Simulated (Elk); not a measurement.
# PdRh (R-3m) in Elk: reference runs

Aim: a first look at PdRh with PBEsol, on the cell as given and on a disturbed one, then over a range of volumes.

All numbers are computed with Elk 11.2.3 (patched build); they aren't measurements. Logs are shortened: lines on timing, memory, paths and dates and some standing lists are left out, and cuts for length are marked.

## (1) The structure

Symmetry: R-3m, No. 166, trigonal system. Conventional cell: a = 2.758 Å, b = 2.758 Å, c = 13.486 Å, α = 90.00°, β = 90.00°, γ = 120.00°. Pd (site symmetry -3m) is surrounded by 6 Rh at 2.75 Å and 6 Pd at 2.76 Å. Around Rh (site symmetry -3m) lie 6 Pd at 2.75 Å and 6 Rh at 2.76 Å.

The cell comes from a database or a generator and needn't be the stable form of this composition.

## (2) Single point, PBEsol

The input, elk.in:

```
tasks
  0
  33
  43
  53

xctype
  22

rgkmax
  10.0

gmaxvr
  20.0

lmaxapw
  10

lmaxo
  10

nrmtscf
  1.5

nxlo
  2

lorbcnd
  .true.

nempty
  8

epspot
  1e-06

epsengy
  1e-05

maxscl
  120

stype
  3

swidth
  0.001837466

tforce
  .true.

plot3d
  0 0 0
  1 0 0
  0 1 0
  0 0 1
  24 24 24

tshift
  .false.

sppath
  './'

avec
  2.60633856576 1.50477027259 8.49478389901
  -2.60633856576 1.50477027259 8.49478389901
  0.00000000000 -3.00954054518 8.49478389901

atoms
  2
  'Pd.in'
  1
  0.0000000000 0.0000000000 0.0000000000   0.000 0.000 0.000
  'Rh.in'
  1
  0.5000000000 0.5000000000 0.5000000000   0.000 0.000 0.000

ngridk
  11 11 11
```

The input, Pd.in:

```
 'Pd'                                       : spsymb
 'palladium'                                : spname
  -46.0000                                  : spzn
   193991.7927                              : spmass
  0.294884E-06    2.4400    40.2224    500    : rminsp, rmt, rmaxsp, nrmt
  14                                        : nstsp
   1   0   1   2.00000  T                   : nsp, lsp, ksp, occsp, spcore
   2   0   1   2.00000  T
   2   1   1   2.00000  T
   2   1   2   4.00000  T
   3   0   1   2.00000  T
   3   1   1   2.00000  T
   3   1   2   4.00000  T
   3   2   2   4.00000  T
   3   2   3   6.00000  T
   4   0   1   2.00000  F
   4   1   1   2.00000  F
   4   1   2   4.00000  F
   4   2   2   4.00000  F
   4   2   3   6.00000  F
   1                                        : apword
    0.1500   0  F                           : apwe0, apwdm, apwve
   0                                        : nlx
   6                                        : nlorb
   0   2                                    : lorbl, lorbord
    0.1500   0  F                           : lorbe0, lorbdm, lorbve
    0.1500   1  F
   1   2                                    : lorbl, lorbord
    0.1500   0  F                           : lorbe0, lorbdm, lorbve
    0.1500   1  F
   2   2                                    : lorbl, lorbord
    0.1500   0  F                           : lorbe0, lorbdm, lorbve
    0.1500   1  F
   0   2                                    : lorbl, lorbord
    0.1500   0  F                           : lorbe0, lorbdm, lorbve
   -3.1379   0  T
   1   2                                    : lorbl, lorbord
    0.1500   0  F                           : lorbe0, lorbdm, lorbve
   -1.8352   0  T
   2   2                                    : lorbl, lorbord
    0.1500   0  F                           : lorbe0, lorbdm, lorbve
   -0.1522   0  T
```

The input, Rh.in:

```
 'Rh'                                       : spsymb
 'rhodium'                                  : spname
  -45.0000                                  : spzn
   187585.2511                              : spmass
  0.298142E-06    2.4400    45.1320    600    : rminsp, rmt, rmaxsp, nrmt
  15                                        : nstsp
   1   0   1   2.00000  T                   : nsp, lsp, ksp, occsp, spcore
   2   0   1   2.00000  T
   2   1   1   2.00000  T
   2   1   2   4.00000  T
   3   0   1   2.00000  T
   3   1   1   2.00000  T
   3   1   2   4.00000  T
   3   2   2   4.00000  T
   3   2   3   6.00000  T
   4   0   1   2.00000  F
   4   1   1   2.00000  F
   4   1   2   4.00000  F
   4   2   2   4.00000  F
   4   2   3   4.00000  F
   5   0   1   1.00000  F
   1                                        : apword
    0.1500   0  F                           : apwe0, apwdm, apwve
   0                                        : nlx
   6                                        : nlorb
   0   2                                    : lorbl, lorbord
    0.1500   0  F                           : lorbe0, lorbdm, lorbve
    0.1500   1  F
   1   2                                    : lorbl, lorbord
    0.1500   0  F                           : lorbe0, lorbdm, lorbve
    0.1500   1  F
   2   2                                    : lorbl, lorbord
    0.1500   0  F                           : lorbe0, lorbdm, lorbve
    0.1500   1  F
   0   2                                    : lorbl, lorbord
    0.1500   0  F                           : lorbe0, lorbdm, lorbve
   -3.0301   0  T
   1   2                                    : lorbl, lorbord
    0.1500   0  F                           : lorbe0, lorbdm, lorbve
   -1.8089   0  T
   2   2                                    : lorbl, lorbord
    0.1500   0  F                           : lorbe0, lorbdm, lorbve
   -0.2190   0  T
```

Potentials or basis: APW+lo converged.

On the command line:

```console
$ OMP_NUM_THREADS=2 elk
```

INFO.OUT:

```text
┌─────────────────────────┐
│ Elk code version 11.2.3 │
└─────────────────────────┘

All units are atomic (Hartree, Bohr, etc.)

┌─────────────────────────────────────────────────┐
│ Ground-state run starting from atomic densities │
└─────────────────────────────────────────────────┘

Lattice vectors :
   2.606338566       1.504770273       8.494783899
  -2.606338566       1.504770273       8.494783899
   0.000000000      -3.009540545       8.494783899

Reciprocal lattice vectors :
   1.205366292      0.6959185533      0.2465507219
  -1.205366292      0.6959185533      0.2465507219
  0.1582553852E-16  -1.391837107      0.2465507219

Unit cell volume      :    199.8962371
Brillouin zone volume :    1.240894862

Muffin-tin inner radius fraction :   0.1000000000E-01

Nuclei treated as point charges

Species : 1 (Pd)
 parameters loaded from : Pd.in
 name : palladium
 nuclear charge    :   -46.00000000
 electronic charge :    46.00000000
 atomic mass :    193991.7927
 muffin-tin radius :    2.440000000
 number of radial points in muffin-tin :    749
 inner part over the whole radius :   0.9975461944E-02
 number on inner part of muffin-tin    :    538
 approximate nuclear radius :   0.8586907259E-04
 number of mesh points to nuclear radius :    279
 atomic positions (lattice), magnetic fields (Cartesian) :
  1 :   0.00000000  0.00000000  0.00000000    0.00000000  0.00000000  0.00000000

Species : 2 (Rh)
 parameters loaded from : Rh.in
 name : rhodium
 nuclear charge    :   -45.00000000
 electronic charge :    45.00000000
 atomic mass :    187585.2511
 muffin-tin radius :    2.440000000
 number of radial points in muffin-tin :    897
 inner part over the whole radius :   0.9960716136E-02
 number on inner part of muffin-tin    :    644
 approximate nuclear radius :   0.8524867730E-04
 number of mesh points to nuclear radius :    334
 atomic positions (lattice), magnetic fields (Cartesian) :
  1 :   0.50000000  0.50000000  0.50000000    0.00000000  0.00000000  0.00000000

Total number of atoms per unit cell :    2
Total muffin-tin volume :    121.6993011
 ratio of muffin-tin to unit cell volume :   0.6088123661

Spin treatment :
 spin-unpolarised

Number of Bravais lattice symmetries :   12
Number of crystal symmetries         :   12
Crystal has inversion symmetry
Real symmetric eigensolver will be used

k-point grid :     11    11    11
k-point offset :    0.000000000       0.000000000       0.000000000
k-point set is reduced with full crystal symmetry group
Total number of k-points :      146

Muffin-tin radius times maximum |G+k| :    10.00000000
 using average radius
Maximum |G+k| for APW functions       :    4.098360656
Maximum (1/2)|G+k|²                   :    8.398280032
Maximum |G| for potential and density :    20.00000000
Constant for pseudocharge density :   12
 order of it for each species :   19  19
 order of it for pair densities of each species (exact exchange by exxq0 0: 23) :   19  19
Radial integration step length :    1

G-vector grid sizes :     60    60    60
Number of G-vectors :    27031

Maximum angular momentum used for
 APW functions            :   10
 outer part of muffin-tin :   10
 inner part of muffin-tin :    2

Total nuclear charge    :   -91.00000000
Total core charge       :    56.00000000
Total valence charge    :    35.00000000
Total excess charge     :    0.000000000
Total electronic charge :    91.00000000

Effective Wigner radius, rₛ :   0.8064142727

Number of empty states         :     16
Total number of valence states :     34
Total number of core states    :     56

Conduction state local-orbitals added automatically
Third-order local-orbitals added for an l without core states : F
Total number of local-orbitals :    310

Exchange-correlation functional :     22     0     0
 PBEsol, Phys. Rev. Lett. 100, 136406 (2008)
 gradient requirement :    1
 generalised gradient approximation (GGA)

Smearing type :    3
[... 16 lines left out ...]

Energies :
 Fermi                       :     0.22567296311145
 sum of occupied eigenvalues :     -5875.5881916793
 electron kinetic            :      10238.175964036
 core electron kinetic       :      9928.1494090358
 Coulomb                     :     -19788.043638341
 Coulomb potential           :     -15759.529033112
 nuclear-nuclear             :     -1288.5185710768
 electron-nuclear            :     -21276.854497406
 Madelung                    :     -11908.279121785
 xc potential                :     -354.23512260369
 exchange                    :     -271.83061497012
 correlation                 :     -5.4949630064194
 electron entropic           :    -0.88280567721348E-03
 total energy                :     -9827.1941350871

Density of states at Fermi energy :    79.69925612
 (states/Hartree/unit cell)

Estimated indirect band gap :   0.1304580392E-03
 from k-point 128 to k-point 106
Estimated direct band gap   :   0.2161100550E-02
 at k-point 60

Charges :
 core                        :    56.00000000
 valence                     :    35.00000000
 interstitial                :    3.287934196
 muffin-tins (core leakage)
  species : 1 (Pd)
   atom 1                    :    43.00056731     ( -0.2315207976E-05)
  species : 2 (Rh)
   atom 1                    :    44.71149849     ( -0.1078063594E-05)
 total in muffin-tins        :    87.71206580
 total calculated charge     :    91.00001730
 total charge                :    91.00000000
 error                       :   0.1730137608E-04

┌─────────────────┐
│ Loop number : 2 │
└─────────────────┘

Energies :
 Fermi                       :     0.22457337430885
 sum of occupied eigenvalues :     -5875.6714647972
 electron kinetic            :      10239.227156439
 core electron kinetic       :      9929.1447688453
 Coulomb                     :     -19788.582620203
 Coulomb potential           :     -15759.525601789
 nuclear-nuclear             :     -1288.5185710768
 electron-nuclear            :     -21277.947433073
 Madelung                    :     -11908.819819308
 xc potential                :     -355.37301944676
 exchange                    :     -271.85174182444
 correlation                 :     -5.4948559570441
 electron entropic           :    -0.89666965090770E-03
 total energy                :     -9826.7029582150

Density of states at Fermi energy :    81.07254752
 (states/Hartree/unit cell)

Estimated indirect band gap :   0.8919940418E-03
 from k-point 128 to k-point 60
Estimated direct band gap   :   0.3357749447E-02
 at k-point 36

Charges :
 core                        :    56.00000000
 valence                     :    35.00000000
 interstitial                :    3.273387627
 muffin-tins (core leakage)
  species : 1 (Pd)
   atom 1                    :    43.13613207     ( -0.2315330011E-05)
  species : 2 (Rh)
   atom 1                    :    44.59048031     ( -0.1077983157E-05)
 total in muffin-tins        :    87.72661237
 total calculated charge     :    91.00001763
 total charge                :    91.00000000
 error                       :   0.1762566463E-04

RMS change in Kohn-Sham potential (target) :   0.5305006647     (  0.1000000000E-05)
Absolute change in total energy (target)   :   0.4911768721     (  0.1000000000E-04)

[... 15 loops left out; their totals and residuals stand in TOTENERGY.OUT and RMSDVS.OUT ...]

┌──────────────────┐
│ Loop number : 18 │
└──────────────────┘

Energies :
 Fermi                       :     0.38726967912493
 sum of occupied eigenvalues :     -5863.2955150251
 electron kinetic            :      10252.077870817
 core electron kinetic       :      9928.4199916874
 Coulomb                     :     -19801.348288854
 Coulomb potential           :     -15749.691720646
 nuclear-nuclear             :     -1288.5185710768
 electron-nuclear            :     -21313.600211148
 Madelung                    :     -11926.502428531
 xc potential                :     -365.68166519618
 exchange                    :     -272.75368088553
 correlation                 :     -5.4961663334346
 electron entropic           :    -0.12102597140418E-02
 total energy                :     -9827.5214755150

Density of states at Fermi energy :    112.6683684
 (states/Hartree/unit cell)

Estimated indirect band gap :   0.1040788737E-03
 from k-point 130 to k-point 100
Estimated direct band gap   :   0.3613632897E-02
 at k-point 125

Charges :
 core                        :    56.00000000
 valence                     :    35.00000000
 interstitial                :    2.755883372
 muffin-tins (core leakage)
  species : 1 (Pd)
   atom 1                    :    44.70579990     ( -0.2316632962E-05)
  species : 2 (Rh)
   atom 1                    :    43.53831673     ( -0.1080690126E-05)
 total in muffin-tins        :    88.24411663
 total calculated charge     :    91.00001722
 total charge                :    91.00000000
 error                       :   0.1721533626E-04

RMS change in Kohn-Sham potential (target) :   0.1615194537E-07 (  0.1000000000E-05)
Absolute change in total energy (target)   :   0.2742399374E-06 (  0.1000000000E-04)

Convergence targets achieved

┌──────────────────┐
│ Loop number : 19 │
└──────────────────┘

Energies :
 Fermi                       :     0.38726967817483
 sum of occupied eigenvalues :     -5863.2955141061
 electron kinetic            :      10252.077871465
 core electron kinetic       :      9928.4199931135
 Coulomb                     :     -19801.348289100
 Coulomb potential           :     -15749.691721069
 nuclear-nuclear             :     -1288.5185710768
 electron-nuclear            :     -21313.600211261
 Madelung                    :     -11926.502428566
 xc potential                :     -365.68166450257
 exchange                    :     -272.75368088827
 correlation                 :     -5.4961663324874
 electron entropic           :    -0.12102597876449E-02
 total energy                :     -9827.5214751153

Density of states at Fermi energy :    112.6683750
 (states/Hartree/unit cell)

Estimated indirect band gap :   0.1040752339E-03
 from k-point 130 to k-point 100
Estimated direct band gap   :   0.3613633695E-02
 at k-point 125

Charges :
 core                        :    56.00000000
 valence                     :    35.00000000
 interstitial                :    2.755883332
 muffin-tins (core leakage)
  species : 1 (Pd)
   atom 1                    :    44.70579993     ( -0.2316632575E-05)
  species : 2 (Rh)
   atom 1                    :    43.53831674     ( -0.1080689128E-05)
 total in muffin-tins        :    88.24411667
 total calculated charge     :    91.00001722
 total charge                :    91.00000000
 error                       :   0.1721533570E-04

┌──────────────────────────────┐
│ Self-consistent loop stopped │
└──────────────────────────────┘

Wrote STATE.OUT

Warning : forces can be off the total's slope at a low rgkmax or by a GGA

Forces :
 species :    1 (Pd)
  atom :    1
   Hellmann-Feynman          :     0.00000000    0.00000000    0.00000000
   IBS                       :    -0.00000000   -0.00000000    0.00000000
   total force               :    -0.00000000   -0.00000000    0.00000000
   total magnitude           :     0.00000000
 species :    2 (Rh)
  atom :    1
   Hellmann-Feynman          :     0.00000000   -0.00000000    0.00000000
   IBS                       :     0.00000000    0.00000000   -0.00000000
   total force               :     0.00000000    0.00000000   -0.00000000
   total magnitude           :     0.00000000
```

It took 3.5 min on 2 threads of Arm Neoverse V2, shared host; peak memory 0.25 GiB.

What came out:

| Property | Result |
| --- | --- |
| Free energy | -267420.4827 eV |
| Band gap on the k mesh | none (metal or under the smearing width) |
| Density of states at the Fermi level | 4.14 states/eV per cell |

## (3) Equation of state, PBEsol, 13.92 Å³/atom (volume scaled by 0.94)

Changes to elk.in since step 2:

```diff
@@ -2,5 +2,2 @@
   0
-  33
-  43
-  53
 
@@ -51,12 +48,2 @@
 
-plot3d
-  0 0 0
-  1 0 0
-  0 1 0
-  0 0 1
-  24 24 24
-
-tshift
-  .false.
-
 sppath
@@ -65,5 +52,5 @@
 avec
-  2.60633856576 1.50477027259 8.49478389901
-  -2.60633856576 1.50477027259 8.49478389901
-  0.00000000000 -3.00954054518 8.49478389901
+  2.55313305366 1.47405205577 8.32137230397
+  -2.55313305366 1.47405205577 8.32137230397
+  0.00000000000 -2.94810411174 8.32137230397
```

Pd.in is that of step 2.

Rh.in is that of step 2.

Potentials or basis: APW+lo converged.

On the command line:

```console
$ OMP_NUM_THREADS=2 elk
```

Wall time 2.9 min (2 threads of Arm Neoverse V2, shared host); peak memory 0.24 GiB.

It converged, with:

```
Free energy                          : -267420.5434 eV
Band gap on the k mesh               : none (metal or under the smearing width)
Density of states at the Fermi level : 3.91 states/eV per cell
```

## (4) Equation of state, PBEsol, 14.22 Å³/atom (volume scaled by 0.96)

Changes to elk.in since step 3:

```diff
@@ -52,5 +52,5 @@
 avec
-  2.55313305366 1.47405205577 8.32137230397
-  -2.55313305366 1.47405205577 8.32137230397
-  0.00000000000 -2.94810411174 8.32137230397
+  2.57111345626 1.48443304609 8.37997544817
+  -2.57111345626 1.48443304609 8.37997544817
+  0.00000000000 -2.96886609236 8.37997544817
```

Pd.in is that of step 3.

Rh.in is that of step 3.

On the command line:

```console
$ OMP_NUM_THREADS=2 elk
```

It took 3 min on 2 threads of Arm Neoverse V2, shared host; peak memory 0.24 GiB.

The run converged. Its results:

| Item | Value |
| --- | --- |
| Free energy | -267420.5401 eV |
| Band gap on the k mesh | none (metal or under the smearing width) |
| Density of states at the Fermi level | 3.98 states/eV per cell |

## (5) Equation of state, PBEsol, 14.51 Å³/atom (volume scaled by 0.98)

Changes to elk.in since step 4:

```diff
@@ -52,5 +52,5 @@
 avec
-  2.57111345626 1.48443304609 8.37997544817
-  -2.57111345626 1.48443304609 8.37997544817
-  0.00000000000 -2.96886609236 8.37997544817
+  2.58884583363 1.49467083900 8.43777020874
+  -2.58884583363 1.49467083900 8.43777020874
+  0.00000000000 -2.98934167781 8.43777020874
```

Pd.in is that of step 4.

Rh.in is that of step 4.

On the command line:

```console
$ OMP_NUM_THREADS=2 elk
```

Run time: 2.9 min. Hardware: 2 threads of Arm Neoverse V2, shared host; peak memory 0.24 GiB.

Results (log left out):

* Free energy: -267420.5191 eV
* Band gap on the k mesh: none (metal or under the smearing width)
* Density of states at the Fermi level: 4.06 states/eV per cell

## (6) Equation of state, PBEsol, 15.11 Å³/atom (volume scaled by 1.02)

Changes to elk.in since step 5:

```diff
@@ -52,5 +52,5 @@
 avec
-  2.58884583363 1.49467083900 8.43777020874
-  -2.58884583363 1.49467083900 8.43777020874
-  0.00000000000 -2.98934167781 8.43777020874
+  2.62359958913 1.51473592907 8.55104238555
+  -2.62359958913 1.51473592907 8.55104238555
+  0.00000000000 -3.02947185814 8.55104238555
```

Pd.in is that of step 5.

Rh.in is that of step 5.

Potentials or basis: APW+lo converged.

On the command line:

```console
$ OMP_NUM_THREADS=2 elk
```

Wall time 2.9 min (2 threads of Arm Neoverse V2, shared host); peak memory 0.25 GiB.

The run converged. Its results:

```yaml
Free_energy: -267420.4327 eV
Band_gap_on_the_k_mesh: none (metal or under the smearing width)
Density_of_states_at_the_Fermi_level: 4.22 states/eV per cell
```

[end of part 1 of 2]
